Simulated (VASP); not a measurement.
# Find the fault: FePt, energy against the angle between moments

FePt, P4/mmm (no. 123), 4 atoms in the cell. PBE, constrained local moments; PAW potentials Pt, Fe (PBE set).

The run ends normally, but its results are wrong: angle energies off by up to 294.8 meV per cell; angles reached off by up to 90.0 degrees.

The input:

INCAR.step1:
```
  ALGO = Normal
  AMIX = 0.2
  AMIX_MAG = 0.8
  BMIX = 1E-4
  BMIX_MAG = 1E-4
  EDIFF = 1E-4
  ENCUT = 430
  GGA = PE
  GGA_COMPAT = F
  ISMEAR = 1
  ISYM = -1
  I_CONSTRAINED_M = 1
  LAMBDA = 1.0
  LASPH = T
  LCHARG = T
  LMAXMIX = 4
  LNONCOLLINEAR = T
  LORBIT = 11
  LREAL = F
  LWAVE = T
  MAGMOM = 0 0 0 0 0 0 3.5 0 0 3.5 0 0
  M_CONSTR = 0 0 0 0 0 0 3.5 0 0 3.5 0 0
  NBANDS = 54
  NELM = 60
  PREC = Accurate
  SIGMA = 0.1
```

INCAR.step2, as INCAR.step1 but for:
```
- EDIFF = 1E-4
- LAMBDA = 1.0
- LCHARG = T
- LWAVE = T
+ EDIFF = 1E-6
+ ICHARG = 1
+ ISTART = 1
+ LAMBDA = 10
+ LCHARG = F
+ LWAVE = F
```

INCAR.step3:
```
  ALGO = Normal
  AMIX = 0.2
  AMIX_MAG = 0.8
  BMIX = 1E-4
  BMIX_MAG = 1E-4
  EDIFF = 1E-4
  ENCUT = 430
  GGA = PE
  GGA_COMPAT = F
  ISMEAR = 1
  ISYM = -1
  I_CONSTRAINED_M = 1
  LAMBDA = 1.0
  LASPH = T
  LCHARG = T
  LMAXMIX = 4
  LNONCOLLINEAR = T
  LORBIT = 11
  LREAL = F
  LWAVE = T
  MAGMOM = 0 0 0 0 0 0 2.4749 2.4749 0 2.4749 -2.4749 0
  M_CONSTR = 0 0 0 0 0 0 2.4749 2.4749 0 2.4749 -2.4749 0
  NBANDS = 54
  NELM = 60
  PREC = Accurate
  SIGMA = 0.1
```

INCAR.step4, as INCAR.step3 but for:
```
- EDIFF = 1E-4
- LAMBDA = 1.0
- LCHARG = T
- LWAVE = T
+ EDIFF = 1E-6
+ ICHARG = 1
+ ISTART = 1
+ LAMBDA = 10
+ LCHARG = F
+ LWAVE = F
```

KPOINTS:
```
Automatic mesh
0
Gamma
  5 5 5
  0 0 0
```

POSCAR:
```
FePt
1.0
    0.0000000000      0.0000000000     -3.7200000000
   -2.7235000000     -2.7235000000      0.0000000000
   -2.7235000000      2.7235000000      0.0000000000
Pt Fe
2 2
Direct
    0.5000000000      0.0000000000      0.5000000000
    0.5000000000      0.5000000000      0.0000000000
    0.0000000000      0.5000000000      0.5000000000
    0.0000000000      0.0000000000      0.0000000000
```

Commands (each step's output is kept before the next begins):
```
cat potpaw_PBE.64/Pt/POTCAR potpaw_PBE.64/Fe/POTCAR > POTCAR
cp INCAR.step1 INCAR
mpirun -np 8 vasp_ncl > vasp.out
cp INCAR.step2 INCAR
mpirun -np 8 vasp_ncl > vasp.out
rm WAVECAR CHGCAR CHG
cp INCAR.step3 INCAR
mpirun -np 8 vasp_ncl > vasp.out
cp INCAR.step4 INCAR
mpirun -np 8 vasp_ncl > vasp.out
```

## Answer

Cause: sphere radii of the constraint not typed.

Changes that mend it:
```
(all steps)
+ RWIGS = 1.35 1.31
```

The faulty run was also given a lower NELM, to keep it short.

The working inputs serve as the yardstick here. Their own meshes and cutoffs needn't be converged.

Run times: 3 timed runs behind this (inputs of 4 atoms) took 9.8 min to 3 h of wall time each, on 8 MPI ranks of Intel Xeon Platinum 8488C (Sapphire Rapids). For example: PBE relaxation, 3 h. The hosts were shared with other jobs, which can slow a run.
